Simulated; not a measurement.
Runs of the program on AcCl3. The structure is hexagonal, space group P6_3/m (No. 176). The conventional cell has a = 7.630 Å, b = 7.630 Å, c = 4.560 Å, α = 90.00°, β = 90.00°, γ = 120.00°. Ac (site symmetry -6) has 9 Cl at 3.03 to 3.09 Å as nearest neighbours. Around Cl (site symmetry m) lie 3 Ac at 3.03 to 3.09 Å and 4 Cl at 3.46 Å.

```tsv
task	level	potentials or basis	spin	cell	cutoff (eV)	smearing	points for each segment of the path	other keys	gap on the mesh (eV)	pressure (GPa)	largest force (eV/Å)
density of states	r2SCAN+D4	built-in PAW earlier set	SOC, no magnetisation	as given	590	gaussian 0.025 eV	-	-	5.34	-1.6	0.37
band structure	r2SCAN+D3(BJ)-ATM	NC	off	as given	1530	tetrahedron	10	crystal.symmetry = detect False	5.43	(a)	0.37
single point	PBE	built-in PAW earlier set	off	as given	590	fermi-dirac 0.05 eV	-	-	4.90	(c)	0.35
single point	PBE	built-in PAW earlier set	off	atoms moved at random, drawn with an rms of 0.05 Å	590	fermi-dirac 0.05 eV	-	-	4.85	-0.4	0.63
electrostatic potential	BLYP	NC with PseudoDojo standard (PBE files)	SOC, no magnetisation	as given	850	fermi-dirac 0.05 eV	-	-	4.86	2.3	(b)
band structure	RPBE	NC with PseudoDojo standard (PBE files)	off	as given	850	methfessel-paxton 0.001 eV	10	scf.convergence.dr2_threshold = 1e-06; hamiltonian.xc = rpbe; …	5.07	1.5	0.29
```

Alike in all rows: k mesh 4 × 4 × 6.

Question: Estimate the missing entries.

Answer: (a) -1.7; (b) 0.21; (c) -0.3.

Caveats: spin-orbit coupling is left out, which moves the levels of the heavy elements (some runs); the potentials were made for another functional, which shifts forces and pressure (some runs); the magnetic or orbital state may not be the lowest (some runs); the PAW data sets come from PBE, with cores solved anew for the run's functional, which leaves a small shift of forces and pressure (some runs); with tetrahedron occupations forces and stress needn't match the slope of the energy (some runs); the thresholds are loose for stress (some runs).

A k mesh can miss the band edges, and rows without SOC leave out spin-orbit coupling on Ac.

The runs don't all hold the same shells in valence.

Cost: 6 timed runs behind this (inputs of 8 atoms) took 10 s to 15 min of wall time each (median 1.8 min), on 4 threads of Arm Neoverse V1. Among them: PBE single point (2 runs), 10 to 55 s each; RPBE band structure, 43 s. Launch command: `dft run input.yaml --threads 4 --pin off --max-ram 10240MiB --backend cpu --events-out ev --progress --plain --runs-dir out`. Each time covers all that its run computed. The hosts were shared, and the program was a development build.
